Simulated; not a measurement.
Fixed-spin-moment curve of LuNi₂

We look at LuNi₂: an experimental structure (space group Fd-3m), with 6 atoms per cell. Source: COD entry 1522270; the sample's temperature and pressure aren't taken into account, and it need not be the stable phase.

```yaml
crystal:
  lattice:
    - [0.00000, 3.54150, 3.54150]
    - [3.54150, 0.00000, 3.54150]
    - [3.54150, 3.54150, 0.00000]
  atoms:
    - { symbol: Lu, position: [0.50000, 0.50000, 0.50000] }
    - { symbol: Lu, position: [0.75000, 0.75000, 0.75000] }
    - { symbol: Ni, position: [0.12500, 0.12500, 0.12500] }
    - { symbol: Ni, position: [0.62500, 0.12500, 0.12500] }
    - { symbol: Ni, position: [0.12500, 0.12500, 0.62500] }
    - { symbol: Ni, position: [0.12500, 0.62500, 0.12500] }
```

Atoms are numbered from 1 in the order listed.

The calculation used DFT, r2SCAN, PAW, plane waves, scalar-relativistic (development build ahead of 0.2.0).

```json
{
  "Plane-wave cutoff": "500 eV",
  "k-point mesh": "5×5×5 (Γ-centred)",
  "Occupations": "Fermi–Dirac smearing, 0.1 eV",
  "Valence electrons": "122"
}
```

The total moment includes the space between the atomic spheres.

r2SCAN tends to overstate moments and magnetic energies in itinerant metals.

For a metal this mesh leaves errors of several meV/atom.

Each run fixes N↑ − N↓ and starts with that moment spread in parallel over the Ni atoms; no search for lower states follows. Energies are free energies per cell above the lowest run, the runs with a free moment included. Each row is one local solution, which need not be the lowest state at that M. The run at M = 0 starts without moments and gives the spin-unpolarised solution; a state with cancelling moments wasn't tried, and may lie lower.

The run at M = 2.40 μB took 16 s on 2 threads of Arm Neoverse V2, on a shared host, peak memory 0.77 GiB.

```tsv
fixed M (μB/cell)	F − F(lowest) (meV/cell)	moments of Ni3 Ni4 Ni5 Ni6 (μB)
0.00	0	0.00 0.00 0.00 0.00
0.60	?	?
1.20	109	0.25 0.25 0.25 0.25
1.80	268	0.37 0.37 0.37 0.37
2.40	?	?
3.00	726	0.60 0.60 0.60 0.60
3.60	1005	0.72 0.72 0.72 0.72
4.20	1314	0.83 0.83 0.83 0.83
4.80	1671	0.93 0.93 0.93 0.93
```

Q: Fill in the row for M = 0.60 μB.

A: 23 meV; moments Ni3 0.14, Ni4 0.14, Ni5 0.14, Ni6 0.14 μB.

Q: Fill in the row for M = 2.40 μB.

A: 478 meV; moments Ni3 0.48, Ni4 0.48, Ni5 0.48, Ni6 0.48 μB.

With the constraint released: “parallel moments, free total moment [Ni3 2.00, Ni4 2.00, Ni5 2.00, Ni6 2.00 μB]” ends at 0.00 μB, 0 meV; “parallel moments scaled by 0.1, free total moment [Ni3 0.20, Ni4 0.20, Ni5 0.20, Ni6 0.20 μB]” ends at 0.00 μB, 0 meV.
